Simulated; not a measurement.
All numbers below come from DFT PBE, scalar-relativistic, plane waves, PAW. All cells share a 420 eV cutoff and Γ-centred k meshes spaced at most about 0.3 Å⁻¹ (about 0.25 or finer for metals, 2π included). No spin polarisation.

Temperature and zero-point effects are left out.

Two relaxed structures of Al₂Cu:

A.

Space group I4/mcm (No. 140). a = 6.052 Å, b = 6.052 Å, c = 4.884 Å, α = 90.00°, β = 90.00°, γ = 90.00°
| atom | site | symmetry | x | y | z |
| --- | --- | --- | --- | --- | --- |
| Al | 8h | m.2m | 0.1587 | 0.3413 | 0.0000 |
| Cu | 4a | 422 | 0.0000 | 0.0000 | 0.7500 |

B.

Space group P-3m1 (No. 164). a = 2.866 Å, b = 2.866 Å, c = 6.227 Å, α = 90.00°, β = 90.00°, γ = 120.00°
```tsv
atom	site	symmetry	x	y	z
Al	2d	3m.	0.3333	0.6667	0.1840
Cu	1b	-3m.	0.0000	0.0000	0.5000
```

Question: Which form is favoured at zero pressure, and by what margin per atom?

Answer: A is lower, by 62 meV/atom. A has space group I4/mcm (No. 140), 14.9 Å³/atom and no gap on its mesh; B has Al and Cu ordered on fcc sites, space group P-3m1 (No. 164), 14.8 Å³/atom and no gap. Counting all near atoms (those within 1.25 times the shortest distance at each site; a plus sign parts nearer from farther groups), A has Al 15, Cu 10 and B has Al 12, Cu 6+6. In A, Al has 4 Cu at 2.58 Å, 1 Al at 2.72 Å, 2 Al at 2.90 Å and 8 Al at 3.11–3.22 Å; Cu has 2 Cu at 2.44 Å and 8 Al at 2.58 Å. In B, Al has 3 Cu at 2.57 Å and 9 Al at 2.83–2.87 Å; around Cu lie 6 Al at 2.57 Å and 6 Cu at 2.87 Å. Origin: A, reached from a cell as deposited in COD, among other starts; B, invented. The lowest form computed isn't among them: it has the fluorite type, space group Fm-3m (No. 225), 16.1 Å³/atom, is reached from a Materials Project cell (its symmetry changed) and lies 23 meV/atom below the best shown.

Cells relaxed within their symmetry can be saddle points. Some types were kept out of the candidates beforehand, so the set may lack a known form.
